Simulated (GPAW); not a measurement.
# Li2S (P6_3/mmc) in GPAW: single point with LDA

Aim: the single point of Li2S with LDA.

Everything below comes from runs of GPAW 26.7.0. Logs are shortened: lines on timing, memory, paths and dates and some standing lists are left out, and cuts for length are marked. The log counts tension as positive stress, the text compression.

## Step 1: The structure

The structure is hexagonal, space group P6_3/mmc (No. 194). The conventional cell has a = 3.929 Å, b = 3.929 Å, c = 7.107 Å, α = 90.00°, β = 90.00°, γ = 120.00°. S (site symmetry -6m2) has 8 Li at 2.43 to 2.53 Å as nearest neighbours. Li (site symmetry 3m) has 1 Li at 2.24 Å and 4 S at 2.43 to 2.53 Å as nearest neighbours.

The cell comes from a database or a generator and needn't be the stable form of this composition.

## Step 2: Single point, LDA

The input, run.py:

```python
from ase import Atoms
from ase.dft.bandgap import bandgap
from ase.io import write
from ase.units import GPa
from gpaw import GPAW, PW

atoms = Atoms(['S', 'S', 'Li', 'Li', 'Li', 'Li'],
              cell=[[3.9293119951, 0.0, 0.0],
                    [-1.9646559975, 3.4028840071, 0.0],
                    [0.0, 0.0, 7.107135]],
              scaled_positions=[[0.6666666667, 0.3333333333, 0.75],
                                [0.3333333333, 0.6666666667, 0.25],
                                [0.3333333333, 0.6666666667, 0.592125],
                                [0.3333333333, 0.6666666667, 0.907875],
                                [0.6666666667, 0.3333333333, 0.407875],
                                [0.6666666667, 0.3333333333, 0.092125]],
              pbc=True)

calc = GPAW(mode=PW(800),
            xc='LDA',
            kpts={'size': (8, 8, 4), 'gamma': True},
            occupations={'name': 'methfessel-paxton', 'order': 0, 'width': 0.02},
            nbands=20,
            convergence={'density': 1e-05, 'energy': 1e-05},
            maxiter=150,
            txt='gpaw.txt')
atoms.calc = calc
energy = atoms.get_potential_energy()
forces = atoms.get_forces()
stress = atoms.get_stress()
calc.write('gs.gpw')
write('result.traj', atoms)
print(f'Energy: {energy:.6f} eV')
print('Forces (eV/A):')
print(forces.round(4))
print('Stress (GPa):', (stress / GPa).round(3))
print('Fermi level:', round(calc.get_fermi_level(), 4), 'eV')
print(f'Gap: {bandgap(calc)[0]:.4f} eV, direct: {bandgap(calc, direct=True)[0]:.4f} eV')
```

Potentials or basis: the program's PAW data sets (release 1.2.1) made for this functional, pw.

The run is started by

```console
$ OMP_NUM_THREADS=1 python run.py
```

gpaw.txt:

```text
__  _  _
 | _ |_)|_||  |
 |__||  | ||/\| - 26.7.0

Input parameters:
  mode=PW(ecut=800.0),
  convergence={'density': 1e-05, 'energy': 1e-05},
  kpts=MonkhorstPack(size=(8, 8, 4), gamma=True),
  maxiter=150,
  nbands=20,
  occupations=Occupations(name='methfessel-paxton', order=0, width=0.02),
  xc=XC(name='LDA')

Diagonalizing LCAO Hamiltonian
Converting LCAO to pw mode

        Li

        Li  S

        S   Li

            Li

Atoms  # Å, Bohr magnetons
|   | symbol |         x |        y |        z |    initial magnetic moments |
|---|--------|-----------|----------|----------|-----------------------------|
| 0 |      S |  1.964656 | 1.134295 | 5.330351 | ( 0.0000,  0.0000,  0.0000) |
| 1 |      S | -0.000000 | 2.268589 | 1.776784 | ( 0.0000,  0.0000,  0.0000) |
| 2 |     Li | -0.000000 | 2.268589 | 4.208312 | ( 0.0000,  0.0000,  0.0000) |
| 3 |     Li | -0.000000 | 2.268589 | 6.452390 | ( 0.0000,  0.0000,  0.0000) |
| 4 |     Li |  1.964656 | 1.134295 | 2.898823 | ( 0.0000,  0.0000,  0.0000) |
| 5 |     Li |  1.964656 | 1.134295 | 0.654745 | ( 0.0000,  0.0000,  0.0000) |

Unit cell  # Å
| periodic |         x |        y |        z |  lengths |     angles |
|----------|-----------|----------|----------|----------|------------|
|      yes |  3.929312 | 0.000000 | 0.000000 | 3.929312 |  90.000000 |
|      yes | -1.964656 | 3.402884 | 0.000000 | 3.929312 |  90.000000 |
|      yes |  0.000000 | 0.000000 | 7.107135 | 7.107135 | 120.000000 |

Number of symmetries: 12
Symmetry operations  # r_c * U_cc + t_c -> r_c
|    | kind |            matrix            |
|----|------|------------------------------|
|  0 |  σ   |  1, 1, 0,  0,-1, 0,  0, 0, 1 |
|  1 |  S6  |  1, 1, 0, -1, 0, 0,  0, 0,-1 |
|  2 |  E   |  1, 0, 0,  0, 1, 0,  0, 0, 1 |
|  3 |  C2  |  1, 0, 0, -1,-1, 0,  0, 0,-1 |
|  4 |  C2  |  0, 1, 0,  1, 0, 0,  0, 0,-1 |
|  5 |  C3  |  0, 1, 0, -1,-1, 0,  0, 0, 1 |
|  6 |  S6  |  0,-1, 0,  1, 1, 0,  0, 0,-1 |
|  7 |  σ   |  0,-1, 0, -1, 0, 0,  0, 0, 1 |
|  8 |  σ   | -1, 0, 0,  1, 1, 0,  0, 0, 1 |
|  9 |  i   | -1, 0, 0,  0,-1, 0,  0, 0,-1 |
| 10 |  C3  | -1,-1, 0,  1, 0, 0,  0, 0, 1 |
| 11 |  C2  | -1,-1, 0,  0, 1, 0,  0, 0,-1 |

BZ-sampling:
  Number of BZ points: 256
  Number of IBZ points: 35

  Monkhorst-Pack size: [8, 8, 4]
  Monkhorst-Pack shift: [0.0625, 0.0625, 0.125]

K-points  # in reciprocal-cell coordinates
|     |                                coordinates |     weight |
|-----|--------------------------------------------|------------|
|   0 | (  0.00000000,   0.00000000,   0.00000000) | 0.00390625 |
|   1 | (  0.00000000,   0.00000000,   0.25000000) | 0.00781250 |
|   2 | (  0.00000000,   0.00000000,   0.50000000) | 0.00390625 |
|   3 | (  0.12500000,   0.00000000,  -0.25000000) | 0.02343750 |
|   4 | (  0.12500000,   0.00000000,   0.00000000) | 0.02343750 |
|   5 | (  0.12500000,   0.00000000,   0.25000000) | 0.02343750 |
|   6 | (  0.12500000,   0.00000000,   0.50000000) | 0.02343750 |
|   7 | (  0.25000000,  -0.12500000,   0.00000000) | 0.02343750 |
|   8 | (  0.25000000,  -0.12500000,   0.25000000) | 0.04687500 |
|   9 | (  0.25000000,  -0.12500000,   0.50000000) | 0.02343750 |
| ... |                                            |            |
|  34 | (  0.50000000,   0.50000000,   0.50000000) | 0.01171875 |

Plane wave coefficients: 4912
Cutoff: 800.0 eV

Spin-components: 1 (collinear spins)
Bands:           20
Projectors:      22
Spin-degeneracy: 2
Datatype:        complex128

Parallelization:
  kpt:    1
  domain: 1
  band:   1

Density:
  Valence electrons: 16.0
  Components: 1
  Grid points: [27 27 48]
  Charge: 0.0  # |e|

Potential:
  Grid points: [27 27 48]

species:
  S:
    name:    Sulfur
    Z:       16.0
    valence: 6
    core:    10
    charge:  0.0  # [|e|]
    compensation charges:
      type: gauss
      rc: 0.24  # [Å]
      lmax: 2
    cutoffs:
      filter: 1.77  # [Å]
      core: 1.66  # [Å]
    projectors
    | kind |    occ | energy [eV] | rcut [Å] |
    |------|--------|-------------|----------|
    |   3s |  2.000 |     -17.278 |    0.974 |
    |   3p |  4.000 |      -7.106 |    0.979 |
    |    s |        |       9.933 |    0.974 |
    |    p |        |      20.105 |    0.979 |
    |    d |        |       0.000 |    0.900 |

    Using partial waves for S as LCAO basis

  Li:
    name:    Lithium
    Z:       3.0
    valence: 1
    core:    2
    charge:  0.0  # [|e|]
    compensation charges:
      type: gauss
      rc: 0.33  # [Å]
      lmax: 2
    cutoffs:
      filter: 1.91  # [Å]
      core: 2.55  # [Å]
    projectors
    | kind |    occ | energy [eV] | rcut [Å] |
    |------|--------|-------------|----------|
    |   2s |  1.000 |      -2.874 |    1.058 |
    |   2p |  0.000 |      -1.126 |    1.058 |
    |    s |        |      24.338 |    1.058 |

    Using partial waves for Li as LCAO basis

Reference energy: -22447.603069  # eV

eigensolver:
  PPCG
  Converge bands: occupied
  niter=2

density mixing:
  MSR1-Mixer
  Pratt-step length: 0.05
  Maximum mixing coefficient: 0.75
  Old densities: 10
  SVD Regularization: 0.005
  Good broyden scale: 1.0
  Trust region scale: 1.0
  Backstep threshold: 4.0
  History deletion threshold: 6.0
  Fourier metric: weight=20.0, sigma=0.015

occupation numbers:
  Methfessel-Paxton:
    width: 0.0200  # eV
    order: 0

poisson solver:
  ecut: 6400.0  # eV

xc functional:
  name: None

convergence criteria:
- Maximum integral of absolute [dens]ity change: 1e-05 electrons / valence electron
- Maximum [total energy] change in last 3 cyles: 1e-05 eV / valence electron
- Maximum integral of absolute [eigenst]ate change: 4e-08 eV^2 / valence electron
maximum number of iterations: 150

SCF iterations
|iter     | |      energy | eigst |  dens |
|---------|-|-------------|-------|-------|
|iter:   1| |  -24.948525 | -0.26 |       |
|iter:   2| |  -24.919218 | -2.17 | -0.95 |
|iter:   3| |  -24.747516 | -2.40 | -0.98 |
|iter:   4| |  -24.746204 | -3.31 | -1.64 |
|iter:   5| |  -24.746422 | -4.48 | -2.30 |
|iter:   6| |  -24.746412 | -5.87 | -3.04 |
|iter:   7| |  -24.746412c| -7.27 | -3.86 |
|iter:   8| |  -24.746412c| -8.34c| -4.28 |
|iter:   9| |  -24.746412c| -9.10c| -5.38c|

Converged in 9 steps
Energy contributions relative to reference atoms: (reference = -22447.603069)

Energy contributions:
  Kinetic:          24.522418
  Coulomb:         -23.755842
  Zero:              0.162257
  External:          0.000000
  Xc:              -25.675246
  Entropy:           0.000000
  Spinorbit:         0.000000
  ----------------------------
  Free energy:     -24.746412
  Extrapolated:    -24.746412

dipole moment: (0.000006, 0.000011, 0.000023)  # |e|*Ang

Fermi level: 2.937
Eigenvalues  # (at kpt = [0.000, 0.000, 0.000])
| band index |      eig [eV] | occ [0-2] |
|------------|---------------|-----------|
|          0 |        -9.814 |     2.000 |
|          1 |        -9.558 |     2.000 |
|          2 |        -1.806 |     2.000 |
|          3 |         0.465 |     2.000 |
|          4 |         0.985 |     2.000 |
|          5 |         0.985 |     2.000 |
[... 8 lines left out ...]
|         14 |         8.810 |     0.000 |
|         15 |         8.892 |     0.000 |
|        ... |               |           |
|         19 |        12.148 |     0.000 |

Gap: 3.050 eV
Transition (v -> c):
  (s=0, k=0, n=7, [0.00, 0.00, 0.00]) -> (s=0, k=22, n=8, [0.38, 0.38, 0.00])
Direct/indirect transitions are different
Direct gap: 3.336 eV
Transition at: (s=0, k=0, n=7, [0.00, 0.00, 0.00])

Forces  # eV/Ang
|        x |        y |        z |
|----------|----------|----------|
|  0.00000 | -0.00000 | -0.00000 |  # S    0
| -0.00000 | -0.00000 |  0.00000 |  # S    1
|  0.00000 |  0.00000 | -0.00235 |  # Li   2
|  0.00000 | -0.00000 |  0.00235 |  # Li   3
| -0.00000 |  0.00000 |  0.00235 |  # Li   4
| -0.00000 | -0.00000 | -0.00235 |  # Li   5

Stress tensor  # eV/Ang^3
|         x |         y |        z |
|-----------|-----------|----------|
|  0.014902 | -0.000000 | 0.000000 |
| -0.000000 |  0.014902 | 0.000000 |
|  0.000000 |  0.000000 | 0.015834 |

# Writing to gs.gpw (mode='')
```

Run time: 45 s. Hardware: 1 thread of Arm Neoverse V2, shared host; peak memory 0.26 GiB.

What came out:

- Free energy: -24.7464 eV
- Pressure: -2.4 GPa
- Band gap on the k mesh: 3.05 eV, indirect (least direct gap 3.34 eV)

Forces on the atoms (eV/Å):
```
S    0.000  0.000  0.000
S    0.000  0.000  0.000
Li   0.000  0.000 -0.002
Li   0.000  0.000  0.002
Li   0.000  0.000  0.002
Li   0.000  0.000 -0.002
```

A k mesh can miss the band edges. A hybrid or GW would open this gap; LDA tends to underestimate it.
